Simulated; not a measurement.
Crystal: MgSe.

```
Se Mg
1.0
     0.00000    2.72550    2.72550
     2.72550    0.00000    2.72550
     2.72550    2.72550    0.00000
Se Mg
1 1
Cartesian
  2.7255 2.7255 2.7255
  0.0000 0.0000 0.0000
```

- Program: an electronic-structure code
- Task: single point
- Functional: PBEsol
- Potentials or basis: all-electron LAPW, scalar-relativistic
- Cutoff: 192 eV (chosen from the basis error)
- Basis error allowed: 0.001 eV/atom
- k mesh: 8 × 8 × 8
- Occupations: fermi-dirac, width 0.05 eV
- Spin: no spin polarisation

On this cell: pressure -0.1 GPa; largest force zero by symmetry; band gap on the k mesh 1.77 eV, indirect (least direct gap 2.50 eV).

The same run follows on a disturbed copy (atoms moved at random, drawn with an rms of 0.05 Å):

```
CELL_PARAMETERS angstrom
0.00000 2.72550 2.72550
2.72550 0.00000 2.72550
2.72550 2.72550 0.00000
ATOMIC_POSITIONS crystal
Se 0.48691 0.50455 0.49757
Mg 0.00322 0.99083 0.99151
```

Question: What does the disturbed cell give?

Answer: The energy moves by +2.3 meV/atom; pressure 0.0 GPa; largest force 0.150 eV/Å; band gap on the k mesh 1.78 eV, indirect (least direct gap 2.50 eV).

Forces on the atoms (eV/Å):
```
Se  -0.133  0.068  0.017
Mg   0.133 -0.068 -0.017
```

Stress tensor (GPa, compression positive):
```
 0.20  0.02  0.00
 0.02  0.00  0.00
 0.00  0.00 -0.07
```

A k mesh can miss the band edges.

Of two timed runs behind this (PBEsol single point; inputs of 2 atoms), the shorter took 2.4 s of wall time and the longer 25 s, on one thread of Intel Xeon 6975P-C (Granite Rapids). Launch command: `dft run input.yaml --threads 1 --pin off --max-ram 3072MiB --backend cpu --events-out ev --progress --plain --runs-dir out`. The hosts were shared, and the program was a development build.
